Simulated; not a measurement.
**Could YRh exist in this structure?**

Plane-wave DFT with scalar-relativistic PAW potentials. The crystal relaxes under PBE to Pm-3m with a = 3.434 Å, 20.25 Å³/atom. No spin polarisation.

```cif
data_structure
_symmetry_space_group_name_H-M 'Pm-3m'
_symmetry_Int_Tables_number 221
_cell_length_a 3.4339
_cell_length_b 3.4339
_cell_length_c 3.4339
_cell_angle_alpha 90.000
_cell_angle_beta 90.000
_cell_angle_gamma 90.000
_cell_volume 40.49
loop_
_atom_site_label
_atom_site_type_symbol
_atom_site_symmetry_multiplicity
_atom_site_Wyckoff_symbol
_atom_site_fract_x
_atom_site_fract_y
_atom_site_fract_z
_atom_site_occupancy
Y1 Y 1 b 0.50000 0.50000 0.50000 1
Rh1 Rh 1 a 0.00000 0.00000 0.00000 1
```

Task: Test it against the elements, against displacements at the zone centre and against strain.

Result:
- Energy over the elements: -0.829 eV/atom (PBE, standard states in the same functional, gases uncorrected)
- Optical modes at Γ: all 3 real, at 145 cm⁻¹ (PBEsol, no gap at this level, so no LO-TO term)
- Least eigenvalue of the elastic tensor: 40 GPa (PBEsol, smearing 0.15 eV on a cell relaxed with it; where the run has no gap this value hangs on mesh and smearing)

It passes all three tests. So it is a local minimum against everything tried and bound against the elements. Modes at other wave vectors, other structures and decomposition into other compounds weren't tested here. The modes and the tensor belong to cells relaxed at their own level (19.38 Å³/atom for the tensor), not to the cell shown; modes and shear constants soften as a cell grows, so the larger cell shown may fail a test that the smaller one passes.

Cost: 7 timed runs behind this needed 1.7 to 54 s of wall time each (median 4.7 s), on 1 to 4 threads of Arm Neoverse V1 or Arm Neoverse V2 (where recorded). For example: PBE cell relaxation (2 atoms), 4.7 s on 4 threads; PBEsol phonon run, 30 s on one thread; PBEsol elastic-constant run (2 atoms), 54 s on one thread. Each time covers all that its run computed. Some hosts were shared, and the program was a development build.
